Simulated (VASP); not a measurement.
# MoSe2 (R3m) in VASP: notebook

One crystal, MoSe2, is run at these levels: PBE; tasks: relaxation of cell and atoms.

Program: VASP 6.6.1. These are calculated values, not measurements. Logs are shortened: lines on timing, memory, paths and dates and some standing lists are left out, and cuts for length are marked.

## Step 1: Starting point

It takes space group R3m (No. 160, trigonal). Conventional cell: a = 3.292 Å, b = 3.292 Å, c = 19.392 Å, α = 90.00°, β = 90.00°, γ = 120.00°. Around Mo (site symmetry 3m) lie 6 Se at 2.49 Å. Se (site symmetry 3m) has 3 Mo at 2.49 Å as nearest neighbours. Se (site symmetry 3m) has 3 Mo at 2.49 Å as nearest neighbours.

Measurements of this composition are mostly on another form, of space group No. 194.

## Step 2: Relaxation of cell and atoms, PBE

The input, INCAR:

```
SYSTEM = MoSe2
PREC = Accurate
ENCUT = 520
EDIFF = 1E-6
ISMEAR = 0
SIGMA = 0.1
LREAL = .FALSE.
LASPH = .TRUE.
NELM = 120
ALGO = Normal
ISIF = 3
LWAVE = .FALSE.
LCHARG = .FALSE.
GGA = PE
IBRION = 2
NSW = 90
EDIFFG = -0.01
```

The input, KPOINTS:

```
regular mesh
0
G
  9 9 9
  0 0 0
```

The input, POSCAR:

```
MoSe2
1.0
    1.6460000000      0.9503185400      6.4640000000
   -1.6460000000      0.9503185400      6.4640000000
    0.0000000000     -1.9006370900      6.4640000000
Mo Se
1 2
Direct
    0.6667000000      0.6667000000      0.6667000000
    0.2503666700      0.2503666700      0.2503666700
    0.4167000000      0.4167000000      0.4167000000
```

Potentials or basis: VASP PAW PBE potentials, release 64 (Mo_sv, Se).

The run is started by

```console
$ cat potpaw_PBE.64/Mo_sv/POTCAR potpaw_PBE.64/Se/POTCAR > POTCAR
$ mpirun -np 1 vasp_std > vasp.out
```

OUTCAR:

```text
SYSTEM = MoSe2
   PREC = Accurate
   ENCUT = 520
   EDIFF = 1E-6
   ISMEAR = 0
   LREAL = .FALSE.
   LASPH = .TRUE.
   NELM = 120
   ISIF = 3
   GGA = PE
   IBRION = 2
   NSW = 90
   EDIFFG = -0.01

 ion  position               nearest neighbor table
   1  0.667  0.667  0.667-   2 2.49   2 2.49   2 2.49   3 2.49   3 2.49   3 2.49
   2  0.250  0.250  0.250-   1 2.49   1 2.49   1 2.49
   3  0.417  0.417  0.417-   1 2.49   1 2.49   1 2.49

  LATTYP: Found a trigonal (rhomboedric) cell.
 ALAT       =     6.7376344014
 COS(alpha) =     0.8806356123

  Lattice vectors:

 A1 = (   1.6460000000,   0.9503185400,   6.4640000000)
 A2 = (  -1.6460000000,   0.9503185400,   6.4640000000)
 A3 = (   0.0000000000,  -1.9006370900,   6.4640000000)

Analysis of symmetry for initial positions (statically):
=====================================================================
 Subroutine PRICEL returns:
 Original cell was already a primitive cell.

 Routine SETGRP: Setting up the symmetry group for a
 trigonal (rhombohedral) supercell.

 Subroutine GETGRP returns: Found  6 space group operations
 (whereof  6 operations were pure point group operations)
 out of a pool of 12 trial point group operations.

The static configuration has the point symmetry C_3v.

Analysis of symmetry for dynamics (positions and initial velocities):
=====================================================================
 Subroutine PRICEL returns:
 Original cell was already a primitive cell.

 Routine SETGRP: Setting up the symmetry group for a
 trigonal (rhombohedral) supercell.

 Subroutine GETGRP returns: Found  6 space group operations
 (whereof  6 operations were pure point group operations)
 out of a pool of 12 trial point group operations.

The dynamic configuration has the point symmetry C_3v.

 Subroutine INISYM returns: Found  6 space group operations
 (whereof  6 operations are pure point group operations),
 and found     1 'primitive' translations

----------------------------------------------------------------------------------------

                                     Primitive cell

  volume of cell :      60.6669

  direct lattice vectors                    reciprocal lattice vectors
     1.646000000  0.950318540  6.464000000     0.303766707  0.175379790  0.051567657
    -1.646000000  0.950318540  6.464000000    -0.303766707  0.175379790  0.051567657
     0.000000000 -1.900637090  6.464000000     0.000000000 -0.350759580  0.051567657

  length of vectors
     6.737634401  6.737634401  6.737634403     0.354529980  0.354529980  0.354529979

  position of ions in fractional coordinates (direct lattice)
     0.666700000  0.666700000  0.666700000
     0.250366670  0.250366670  0.250366670
     0.416700000  0.416700000  0.416700000

  ion indices of the primitive-cell ions
   primitive index   ion index
                 1           1
                 2           2
                 3           3

----------------------------------------------------------------------------------------

 KPOINTS: regular mesh

Automatic generation of k-mesh.
 Grid dimensions read from file:
 generate k-points for:    9    9    9

 Generating k-lattice:

  Cartesian coordinates                     Fractional coordinates (reciprocal lattice)
     0.033751856  0.019486643  0.005729740     0.111111111  0.000000000  0.000000000
    -0.033751856  0.019486643  0.005729740     0.000000000  0.111111111  0.000000000
     0.000000000 -0.038973287  0.005729740     0.000000000  0.000000000  0.111111111

  Length of vectors
     0.039392220  0.039392220  0.039392220

  Shift w.r.t. Gamma in fractional coordinates (k-lattice)
     0.000000000  0.000000000  0.000000000

 Subroutine IBZKPT returns following result:
 ===========================================

 Found     85 irreducible k-points:

 Following reciprocal coordinates:
            Coordinates               Weight
  0.000000  0.000000  0.000000      1.000000
  0.111111  0.000000  0.000000      6.000000
  0.222222 -0.000000  0.000000      6.000000
  0.333333 -0.000000  0.000000      6.000000
  0.444444 -0.000000  0.000000      6.000000
  0.111111  0.111111  0.000000      6.000000
[... 16 lines left out ...]
 -0.333333  0.333333  0.000000      6.000000
  0.444444  0.444444  0.000000      6.000000
 [... further k-points ...]
   k-points           NKPTS =     85   k-points in BZ     NKDIM =     85   number of bands    NBANDS=     17
   number of dos      NEDOS =    301   number of ions     NIONS =      3
   total plane-waves  NPLWV = 125000
   dimension x,y,z NGX =    50 NGY =   50 NGZ =   50
   dimension x,y,z NGXF=   100 NGYF=  100 NGZF=  100
   ions per type =               1   2
   NGX,Y,Z   is equivalent  to a cutoff of  12.34, 12.34, 12.34 a.u.
   NGXF,Y,Z  is equivalent  to a cutoff of  24.67, 24.67, 24.67 a.u.
 SYSTEM =  MoSe2
   PREC   = accura    normal or accurate (medium, high low for compatibility)
   ISTART =      0    job   : 0-new  1-cont  2-samecut
   ICHARG =      2    charge: 1-file 2-atom 10-const
   ISPIN  =      1    spin polarized calculation?
   LNONCOLLINEAR =      F non collinear calculations
   LSORBIT =      F    spin-orbit coupling
   LASPH  =      T    aspherical Exc in radial PAW
   ENCUT  =  520.0 eV  38.22 Ry    6.18 a.u.  12.53 12.53 12.53*2*pi/ulx,y,z
   NELM   =    120;   NELMIN=  2; NELMDL= -5     # of ELM steps
   EDIFF  = 0.1E-05   stopping-criterion for ELM
   LREAL  =      F    real-space projection
   EDIFFG = -.1E-01   stopping-criterion for IOM
   NSW    =     90    number of steps for IOM
   IBRION =      2    ionic relax: 0-MD 1-quasi-New 2-CG
   NFREE  =      1    steps in history (QN), initial steepest desc. (CG)
   ISIF   =      3    stress and relaxation
   ISYM   =      2    0-nonsym 1-usesym 2-fastsym
   POTIM  = 0.5000    time-step for ionic-motion
   TEBEG  =    0.0;   TEEND  =   0.0 temperature during run
   PSTRESS=    0.0 pullay stress
   NELECT =      26.0000    total number of electrons
   NUPDOWN=      -1.0000    fix difference up-down
   EMIN   =  10.00;   EMAX   =-10.00  energy-range for DOS
   EFERMI =   0.00;   METHOD = LEGACY
   ISMEAR =     0;   SIGMA  =   0.10  broadening in eV -4-tet -1-fermi 0-gaus
   EFERMI_NEDOS =   21; number of points for ismear=-14 and -15
   IALGO  =     38    algorithm
   IMIX   =      4    mixing-type and parameters
     AMIX     =   0.40;   BMIX     =  1.00
     AMIX_MAG =   1.60;   BMIX_MAG =  1.00
  volume/ion in A,a.u.               =      20.22       136.47
  Fermi-wavevector in a.u.,A,eV,Ry     =   1.234285  2.332460 20.727920  1.523459
  Thomas-Fermi vector in A             =   2.368981
   LORBIT       =      0    0 simple, 1 ext, 2 COOP (PROOUT), +10 PAW based schemes
   GGA     = PE    functional components
   LHFCALC =     F    Hartree Fock is set to
   AEXX    =    0.0000 exact exchange contribution
   IVDW    =     0    specifies the selected vdW correction
   LEPSILON=     F    determine dielectric tensor
   LRPA    =     F    only Hartree local field effects (RPA)
 conjugate gradient relaxation of ions
 non-spin polarized calculation
 Gauss-broadening in eV      SIGMA  =   0.10
  energy-cutoff  :      520.00
  volume of cell :       60.67
 maximum number of plane-waves:      1657
 NGX is ok and might be reduce to    50
   NGX = 25   NGY = 25   NGZ = 25

--------------------------------------- Ionic step        1  -------------------------------------------

 number of electron      26.0000000 magnetization

 Free energy of the ion-electron system (eV)
  ---------------------------------------------------
  ext. energy  EPLUGINS =         0.00000000
  ---------------------------------------------------
  free energy    TOTEN  =       -19.86721397 eV

  energy without entropy =      -19.86721397  energy(sigma->0) =      -19.86721397

------------------------ aborting loop because EDIFF is reached ----------------------------------------

  FORCE on cell =-STRESS in cart. coord.  units (eV):
  Direction    XX          YY          ZZ          XY          YZ          ZX
  --------------------------------------------------------------------------------------
  -------------------------------------------------------------------------------------
  Total        2.3588828      2.3588828      4.3425248      0.0000000     -0.0000000      0.0000000
  in kB       62.2967382     62.2967383    114.6835828      0.0000000     -0.0000001      0.0000000
  external PRESSURE =      79.7590198 kB  Pullay stress =       0.0000000 kB
[... 92 lines left out ...]
  FREE ENERGIE OF THE ION-ELECTRON SYSTEM (eV)
  ---------------------------------------------------
  free  energy   TOTEN  =       -19.9628175975 eV

  energy  without entropy=      -19.9628175975  energy(sigma->0) =      -19.96281760

 E-fermi :   5.6359     XC(G=0): -10.0779

 val. band max:        5.1973724150   @ k =   0.4444   0.4444   0.4444
 cond. band min:       6.4308630416   @ k =  -0.2222   0.1111  -0.0000
 fundamental gap:      1.2334906266
 Fermi energy:         5.6358962914

 k-point     1 :       0.0000    0.0000    0.0000
  band No.  band energies     occupation
      1     -55.8289      2.00000
      2     -29.9677      2.00000
      3     -29.8126      2.00000
      4     -29.8126      2.00000
      5      -9.1681      2.00000
      6      -8.0373      2.00000
[... 457 lines left out ...]
      4     -29.8651      2.00000
      5      -7.4640      2.00000
      6      -7.2674      2.00000
[... 9 lines left out ...]
     16       8.2885      0.00000
     17       9.0663      0.00000

 [... further k-points ...]

[... ionic steps 4 to 27 ...]

--------------------------------------- Ionic step       28  -------------------------------------------

 number of electron      26.0000000 magnetization

------------------------ aborting loop because EDIFF is reached ----------------------------------------
[... 69 lines left out ...]
--------------------------------------- Ionic step       30  -------------------------------------------

 number of electron      26.0000000 magnetization

 Free energy of the ion-electron system (eV)
  ---------------------------------------------------
  ext. energy  EPLUGINS =         0.00000000
  ---------------------------------------------------
  free energy    TOTEN  =       -19.98712219 eV

  energy without entropy =      -19.98712219  energy(sigma->0) =      -19.98712219

 E-fermi :   5.2674     XC(G=0):  -9.8017

 val. band max:        4.7116523995   @ k =   0.4444   0.4444   0.4444
 cond. band min:       6.0756209693   @ k =  -0.2222   0.4444   0.1111
 fundamental gap:      1.3639685698
 Fermi energy:         5.2674215247

 k-point     1 :       0.0000    0.0000    0.0000
  band No.  band energies     occupation
      1     -56.2075      2.00000
      2     -30.3495      2.00000
      3     -30.1915      2.00000
      4     -30.1915      2.00000
      5      -9.5399      2.00000
      6      -8.4640      2.00000
[... 457 lines left out ...]
      4     -30.2447      2.00000
      5      -7.8549      2.00000
      6      -7.6472      2.00000
[... 9 lines left out ...]
     16       7.9518      0.00000
     17       8.6654      0.00000

 [... further k-points ...]
[... 5 lines left out ...]
  --------------------------------------------------------------------------------------
  -------------------------------------------------------------------------------------
  Total       -0.0149609     -0.0149609      0.0127222      0.0000000     -0.0000000     -0.0000000
  in kB       -0.3465030     -0.3465030      0.2946524      0.0000000     -0.0000000     -0.0000000
  external PRESSURE =      -0.1327845 kB  Pullay stress =       0.0000000 kB
[... 18 lines left out ...]
  FREE ENERGIE OF THE ION-ELECTRON SYSTEM (eV)
  ---------------------------------------------------
  free  energy   TOTEN  =       -19.9871221895 eV

  energy  without entropy=      -19.9871221895  energy(sigma->0) =      -19.98712219

 reached required accuracy - stopping structural energy minimisation
```

Run time: 35 min. Hardware: 1 thread of Intel Xeon 6975P-C (Granite Rapids), shared host; peak memory 0.44 GiB.

What came out:

| Quantity | Value |
| --- | --- |
| Free energy | -19.9871 eV |
| Relaxed volume | 23.06 Å³/atom |
| Relaxed cell | a = 7.481 Å, b = 7.481 Å, c = 7.481 Å, α = 25.67°, β = 25.67°, γ = 25.67° |
| Space group after relaxing (to 0.05 Å) | R3m (No. 160) |
| Energy gained by relaxing | 40.0 meV/atom |
| Ionic steps | 30 |
| Pressure after relaxing | 0.0 GPa |
| Largest force after relaxing | 0.008 eV/Å |
| Band gap on the k mesh | 1.36 eV, indirect (least direct gap 1.44 eV) |

Forces on the atoms (eV/Å):
```
Mo   0.000  0.000  0.000
Se   0.000  0.000  0.008
Se   0.000  0.000 -0.008
```

The path:
```csv
step,energy change (eV),largest force (eV/Å),pressure (GPa),volume (Å³)
1,0.0000,1.1657,7.98,60.67
2,0.2344,1.9217,-10.97,69.92
3,-0.0956,0.1600,-0.30,63.69
4,-0.0958,0.1154,0.01,63.56
5,-0.0958,0.0952,0.14,63.50
6,-0.0978,0.1040,0.22,63.57
7,-0.1009,0.1972,0.47,63.79
8,-0.1022,0.1824,0.37,63.98
9,-0.1056,0.1629,0.10,64.53
10,-0.1093,0.2798,-0.36,65.63
11,-0.1096,0.3284,-0.55,66.10
12,-0.1107,0.3098,-0.47,66.23
13,-0.1133,0.2672,-0.24,66.62
14,-0.1160,0.1785,0.26,67.40
15,-0.1161,0.1880,0.40,67.62
16,-0.1176,0.0942,0.17,68.02
17,-0.1184,0.1283,-0.17,68.66
18,-0.1190,0.0975,-0.18,68.78
19,-0.1196,0.0798,-0.18,69.06
20,-0.1198,0.0205,0.16,68.99
21,-0.1198,0.0252,0.09,69.00
22,-0.1199,0.0130,0.08,69.07
23,-0.1199,0.0041,0.05,69.15
24,-0.1199,0.0019,0.05,69.14
25,-0.1199,0.0006,0.05,69.13
26,-0.1199,0.0010,0.08,69.14
27,-0.1199,0.0018,0.05,69.14
28,-0.1199,0.0120,-0.03,69.19
29,-0.1199,0.0100,-0.03,69.18
30,-0.1199,0.0080,-0.01,69.18
```

Final structure:
```
Mo Se
1.0
     1.66185    0.95947    7.23083
    -1.66185    0.95947    7.23083
     0.00000   -1.91894    7.23083
Mo Se
1 2
Direct
  0.66681 0.66681 0.66681
  0.25650 0.25650 0.25650
  0.41046 0.41046 0.41046
```

Caveat: an odd mesh through Γ misses points on the zone boundary, where band edges often lie; the volume moved by +14 % from the deposited cell, more than functionals usually miss. Zero-point motion and thermal expansion aren't in these numbers.

[end of part 1 of 2]
